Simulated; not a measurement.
# Two inputs for La2MoO5

Cell: a Materials Project structure (computed, not necessarily an observed phase).

Space group I4/m (No. 87); a = 9.0260, c = 6.0980 Å.

| site | Wyckoff | site symmetry | x | y | z |
| --- | --- | --- | --- | --- | --- |
| La | 8h | m.. | 0.1784 | 0.6079 | 0.0000 |
| Mo | 4e | 4.. | 0.0000 | 0.0000 | 0.7956 |
| O7 | 4d | -4.. | 0.0000 | 0.5000 | 0.7500 |
| O9 | 16i | 1 | 0.0950 | 0.8105 | 0.7346 |

One atom of each set is listed; the run and its k-mesh use a cell of 16 atoms with edges of 7.07, 7.07, 7.07 Å.

Reference run. Computed with an electronic-structure code: DFT, PBE, plane waves and PAW, scalar-relativistic, collinear spin, 420 eV cutoff, Γ-centred 4×4×4 k-points, Fermi–Dirac smearing 0.02 eV. Start moments as typed (μB): 2 on each Mo, none on the rest.

Task: The input is changed as follows: `scf.occupations.width`: 0.02 → not typed; `scf.occupations.method`: fermi_dirac → tetrahedron_uncorrected. What happens to V_zz (10²¹ V/m²) and η?

Result: 

```tsv
site	V_zz reference	η reference	V_zz changed	η changed
La	7.33	0.33	7.33	0.33
Mo	19.63	0.00	19.63	0.00
O7	0.44	0.00	0.44	0.00
O9	2.52	0.08	2.52	0.08
```

All printed values agree. SCF iterations: 13 and 18. New warnings: band table not solved further.

On the reference run: The largest force is 0.5 eV/Å, so the atoms aren't at the calculated equilibrium and relaxing them would move these values. Without spin–orbit coupling (the program notes it for La and Mo) the gradients can shift by some per cent, and by up to a factor of two, as the program warns. With a gap of 0.2 eV on this mesh, small gradients can still move by 0.1 × 10²¹ V/m² or more as the k-mesh gets denser. The magnetic order is the one that the run reached from its start moments, not necessarily the measured one.

Of two timed runs behind this (inputs of 16 atoms), the shorter took 53 s of wall time and the longer 55 s, on one thread of Intel Xeon 6975P-C (Granite Rapids). Launch command: `dft run input.yaml --threads 1 --pin off --max-ram 3072MiB --backend cpu --events-out ev --progress --plain --runs-dir out`. The hosts were shared with other jobs. The program was a development build.
